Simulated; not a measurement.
Crystal: FeSb2.

```
CELL_PARAMETERS angstrom
5.82300 0.00000 0.00000
0.00000 6.52300 0.00000
0.00000 0.00000 3.19400
ATOMIC_POSITIONS crystal
Sb 0.31180 0.14370 0.50000
Sb 0.68820 0.85630 0.50000
Sb 0.81180 0.35630 0.00000
Sb 0.18820 0.64370 0.00000
Fe 0.50000 0.50000 0.50000
Fe 0.00000 0.00000 0.00000
```

```yaml
Program: an electronic-structure code
Task: relaxation of cell and atoms
Functional: BLYP
Potentials_or_basis: built-in PAW
Cutoff: "420 eV (not typed: the program's choice for these potentials)"
k_mesh: 5 × 4 × 8
Occupations: fermi-dirac, width 0.05 eV
Spin: collinear spin, ferromagnetic start
Starting_moments: "[0.0, 0.0, 0.0, 0.0, 3.0, 3.0] μB"
```

At the start: volume 20.22 Å³/atom.

Where does the relaxation end?

It ends after 12 steps and the volume is 22.47 Å³/atom (+11.1 %); space group Pnnm (No. 58, to 0.05 Å); moment 2.23 μB per cell.

The path:
| step | energy change (eV) | largest force (eV/Å) | volume (Å³) |
| --- | --- | --- | --- |
| 1 | 0.0000 | 0.1783 | 121.32 |
| 2 | -0.1875 | 0.3736 | 136.06 |
| 3 | -0.2941 | 0.1570 | 135.56 |
| 4 | -0.3184 | 0.1358 | 133.77 |
| 5 | -0.3183 | 0.0623 | 134.62 |
| 6 | -0.3245 | 0.0230 | 134.40 |
| 7 | -0.3247 | 0.0072 | 134.41 |
| 8 | -0.3247 | 0.0015 | 134.44 |
| 9 | -0.3362 | 0.0017 | 134.44 |
| 10 | -0.3367 | 0.0011 | 134.78 |
| 11 | -0.3367 | 0.0003 | 134.84 |
| 12 | -0.3368 | 0.0003 | 134.84 |

Final structure:
```xyz
6
Lattice="5.8008 0.0000 0.0000 0.0000 6.6582 0.0000 0.0000 0.0000 3.4911" Properties=species:S:1:pos:R:3 pbc="T T T"
Sb    1.7313    0.9529    1.7456
Sb    4.0696    5.7053    1.7456
Sb    4.6317    2.3762    0.0000
Sb    1.1691    4.2820    0.0000
Fe    2.9004    3.3291    1.7456
Fe    0.0000    0.0000    0.0000
```

Caveat: the plane-wave basis is chosen anew once the cell has moved, so the energies of steps on either side of that aren't comparable; the volume moved by +11 % from the deposited cell, more than functionals usually miss; only a ferromagnetic start was run, and an antiferromagnetic order may lie lower in energy; the PAW data sets come from PBE, with cores solved anew for the run's functional, which leaves a small shift of forces and pressure; the starting moments weren't kept.

Run time: the BLYP cell relaxation behind this (6 atoms in its input) took 4.5 min (wall time) on 2 threads of Intel Xeon Platinum 8259CL (Skylake/Cascade Lake), with a peak memory of 0.83 GiB. The command was `dft run input.yaml --threads 2 --pin off --max-ram 5632MiB --backend cpu --events-out ev --progress --plain --runs-dir out`. The host was shared with other jobs. The program was a development build.
